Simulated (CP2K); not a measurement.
## V under changes of volume

One of the cells (13.891 Å³/atom); the others are scaled copies at fixed shape and fractional positions:

```
V
1.0
     2.62293    0.00000    0.00000
    -0.87431    2.47292    0.00000
    -0.87431   -1.23646    2.14161
V
1
Cartesian
  0.0000 0.0000 0.0000
```

* Program: CP2K 2026.2
* Functional: PBEsol
* Potentials or basis: POTENTIAL_UZH V GTH-PBE-q13; TZVP-MOLOPT-PBE-GTH basis
* Density cutoff: 6123 eV
* k mesh: 12 × 12 × 12
* Occupations: fermi-dirac, width 0.0259 eV
* Spin: collinear spin, ferromagnetic start
* Starting moments: [2.0] μB

```tsv
volume (Å³/atom)	energy over the lowest point (meV/atom)	pressure (GPa)
13.058	0.00	-0.6
13.336	?	?
13.613	15.51	-8.0
13.891	32.12	-11.1
14.169	53.85	-13.9
14.447	80.28	-16.5
14.725	111.01	-18.9
```

Q: What does the run at 13.336 Å³/atom give?

A: Energy over the lowest point 4.58 meV/atom; pressure -4.5 GPa.

Worked out: A Birch-Murnaghan fit of order 3 (a polynomial in V^(-2/3)) to the other rows has its minimum at 13.01 Å³/atom, just outside them, with B0 = V·E''(V) = 189 GPa and B' = 3.5. It gives 4.66 meV/atom at 13.336 Å³/atom, against the run's 4.58, and -dE/dV = -4.5 GPa, against -4.5.

Energies are extrapolated to zero smearing.

Caveats: the potentials were made for another functional, which shifts forces and pressure; the basis of atomic orbitals isn't converged, which shifts pressures, moduli and gaps.

Run times: 7 timed runs behind this (PBEsol single point) took 2.2 to 4.3 min of wall time each (median 3 min), on one thread of Intel Xeon 6975P-C (Granite Rapids). Launch command: `OMP_NUM_THREADS=1 cp2k.psmp -i v_eos.inp -o v_eos.out`. The hosts were shared, so the times are rough.
